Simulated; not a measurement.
## AlIn2N3 (Cmc2_1)

These are results of DFT PBEsol, scalar-relativistic, plane waves, PAW, not measurements.

Cutoff 420 eV; k points 6×6×6 on the computed 12-atom cell (Γ-centred); Gaussian smearing, width 0.02 eV; no spin polarisation.

The structure is relaxed at this level of theory with its symmetry kept. Whether it is the stable form of this composition wasn't checked.

Symmetry: Cmc2_1, No. 36, orthorhombic system. The conventional cell has a = 10.187 Å, b = 5.863 Å, c = 5.445 Å, α = 90.00°, β = 90.00°, γ = 90.00°. Around Al (site symmetry m) lie 4 N at 1.89 to 1.91 Å. In (site symmetry 1) is surrounded by 4 N at 2.15 to 2.17 Å. N (site symmetry 1) is surrounded by 1 Al at 1.89 Å and 3 In at 2.15 to 2.17 Å. N (site symmetry m) is surrounded by 2 Al at 1.90 to 1.91 Å and 2 In at 2.16 Å.

```
Volume per atom                                                                                                                             : 91.4 bohr³
Formation energy from the elements' standard states (uncorrected)                                                                           : -0.479 eV/atom
Kohn–Sham band gap                                                                                                                          : 0.95 eV, direct at Γ
Löwdin character of the top 1 eV of the valence band                                                                                        : N 2p 86 %, In 5p 8 %
Löwdin character of the lowest 1 eV of the conduction band                                                                                  : N 2p 30 %, N 2s 27 %, In 5s 25 %, In 5p 8 %, unprojected 4 %
Electron masses at the edge by Cartesian direction of the standard setting (m_e; degenerate bands sorted by energy; no spin-orbit coupling) : x: 0.12; y: 0.12; z: 0.12
Hole masses at the edge by Cartesian direction of the standard setting (m_e; degenerate bands sorted by energy; no spin-orbit coupling)     : x: 0.13, 2.5; y: 2.2, 0.13; z: 2.5, 2.9
Bulk modulus                                                                                                                                : 156 GPa
Its pressure derivative                                                                                                                     : 4.3
```

Run times: 13 of the runs behind this needed 0.42 s to 3.3 min of wall time each (median 84 s), on 1 to 4 threads of Arm Neoverse V2 or Intel Xeon at 2.5 GHz (Skylake/Cascade Lake), where recorded. Among them: PBEsol fixed-volume relaxation (7 runs), 80 s to 1.9 min each on 2 threads; PBEsol single point, 2.5 min on 2 threads; PBEsol cell relaxation, 3.3 min on 4 threads. Launch command of the longest: `dft run input.yaml --threads 4 --pin off --max-ram 12288MiB --backend cpu --events-out ev --progress --plain --runs-dir out`. This isn't a like-for-like benchmark. Some hosts were shared with other jobs. The program was a development build.
